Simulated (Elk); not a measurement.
**Band structure of CeSb**

```
Ce Sb
1.0
     4.07187    0.00000    0.00000
     0.00000    4.07187    0.00000
     0.00000    0.00000    3.37925
Ce Sb
1 1
Direct
  0.00000 0.00000 0.00000
  0.50000 0.50000 0.50000
```

Atom numbers follow the list: Ce1, Sb2.

Structure from Materials Project entry mp-21140 (possibly hypothetical), not relaxed further.

Semilocal functionals without a Hubbard term describe localised f shells poorly; where the shell is localised, the real material differs.

Runs of this kind can end on a higher state of the open shell or of the magnetic order, so this needn't be the ground state of the method.

Spin–orbit coupling is left out, though it moves levels of the heavy atoms by tenths of an eV or more.

Theory: DFT, PBE, all-electron APW+lo, Dirac cores, scalar-relativistic bands in Elk 11.2.3 with local patches.

Settings: a Γ-centred 7×7×9 k mesh, Fermi–Dirac smearing of 0.0816 eV, R·Kmax = 8 on the mean sphere radius, lmax = 10, spin-polarised from start moments Ce1 up, ending with a cell moment of 1.04 μB; no run of a second program bears this one out, and levels, gaps and moments can depend on Elk's basis and start.

Points in fractions of the reciprocal vectors of this cell: Γ (0, 0, 0), X (0, 0.5, 0), M (0.5, 0.5, 0), Z (0, 0, 0.5), R (0, 0.5, 0.5), A (0.5, 0.5, 0.5). The path joins them by straight lines in the order Γ–X–M–Γ–Z–R–A–Z–X; legs that retrace an earlier one aren't tabulated. Energies are in eV from the Fermi level.

Q: Metal or insulator at this level of theory?

A: No gap opens: metallic or semimetallic.

Q: Tabulate bands 9 to 16 of the spin-down channel, counted from the lowest band of the run, along the path.

A: 
```
k (1/Å)  point  band 9  band 10  band 11  band 12  band 13  band 14  band 15  band 16
   0.00      Γ  -16.59   -10.61    -1.04    -0.76    -0.76    -0.73     0.64     0.67
   0.19         -16.59   -10.44    -1.92    -1.00    -0.75    -0.16     0.65     0.66
   0.39         -16.58   -10.01    -3.18    -1.51    -0.55     0.36     0.62     0.67
   0.58         -16.56    -9.51    -4.24    -1.93    -0.34     0.48     0.69     0.71
   0.77      X  -16.56    -9.27    -4.67    -2.09    -0.24     0.44     0.70     0.76
   0.96         -16.56    -9.35    -4.43    -2.19    -0.18     0.52     0.68     0.75
   1.16         -16.55    -9.53    -3.79    -2.37    -0.11     0.63     0.64     0.68
   1.35         -16.54    -9.72    -2.99    -2.50    -0.29     0.59     0.67     0.72
   1.54      M  -16.54    -9.80    -2.54    -2.54    -0.52     0.58     0.71     0.73
   1.72         -16.54    -9.73    -2.91    -2.52    -0.31     0.59     0.68     0.72
   1.91         -16.55    -9.65    -3.40    -2.45    -0.10     0.62     0.63     0.70
   2.09         -16.56    -9.76    -3.36    -2.28    -0.15     0.60     0.66     0.68
   2.27         -16.58   -10.10    -2.63    -1.99    -0.33     0.38     0.63     0.67
   2.45         -16.59   -10.46    -1.54    -1.53    -0.50    -0.18     0.64     0.67
   2.63      Γ  -16.59   -10.61    -1.04    -0.76    -0.76    -0.73     0.64     0.67
   2.82         -16.76   -10.45    -0.96    -0.78    -0.78    -0.61     0.47     0.65
   3.01         -17.18   -10.01    -1.41    -0.90    -0.90    -0.71     0.45     0.65
   3.19         -17.17    -9.38    -2.97    -1.13    -1.13    -0.33     0.63     0.68
   3.38         -17.12    -8.67    -4.34    -1.36    -1.36     0.09     0.65     0.68
   3.56      Z  -17.10    -8.28    -4.96    -1.46    -1.46     0.39     0.50     0.69
   3.76         -17.09    -8.33    -4.77    -1.61    -1.34     0.51     0.59     0.69
   3.95         -17.08    -8.45    -4.28    -1.83    -1.00     0.56     0.65     0.72
   4.14         -17.07    -8.58    -3.68    -1.93    -0.55     0.17     0.69     0.77
   4.34      R  -17.07    -8.63    -3.37    -1.95    -0.30    -0.13     0.71     0.80
   4.53         -17.11    -8.53    -3.57    -2.42    -1.02     0.18     0.68     0.80
   4.72         -17.22    -8.25    -4.00    -3.18    -2.37     0.67     0.75     0.80
   4.91         -17.32    -7.89    -4.36    -3.73    -3.47     0.68     0.81     0.84
   5.11      A  -17.36    -7.70    -4.50    -3.92    -3.92     0.68     0.81     0.84
   5.29         -17.34    -7.87    -4.39    -3.81    -3.46     0.68     0.81     0.84
   5.47         -17.29    -8.16    -4.15    -3.49    -2.34     0.67     0.77     0.80
   5.65         -17.23    -8.35    -4.09    -2.99    -1.06     0.61     0.67     0.75
   5.83         -17.16    -8.38    -4.40    -2.37    -0.67     0.63     0.66     0.69
   6.02         -17.11    -8.32    -4.79    -1.76    -1.20     0.50     0.59     0.69
   6.20      Z  -17.10    -8.28    -4.96    -1.46    -1.46     0.39     0.50     0.69
   6.40         -17.11    -8.57    -4.45    -1.49    -1.35     0.26     0.65     0.68
   6.60         -17.14    -9.05    -3.39    -1.68    -1.13     0.32     0.65     0.67
   6.80         -17.18    -9.36    -2.81    -1.70    -1.16     0.45     0.59     0.69
   7.00         -16.98    -9.43    -3.56    -1.55    -0.81     0.34     0.60     0.70
   7.20         -16.67    -9.34    -4.35    -1.94    -0.17     0.19     0.69     0.72
   7.41      X  -16.56    -9.27    -4.67    -2.09    -0.24     0.44     0.70     0.76
```

The Elk run behind this (2 atoms in its input) took 3 min of wall time on one thread (processor not recorded).
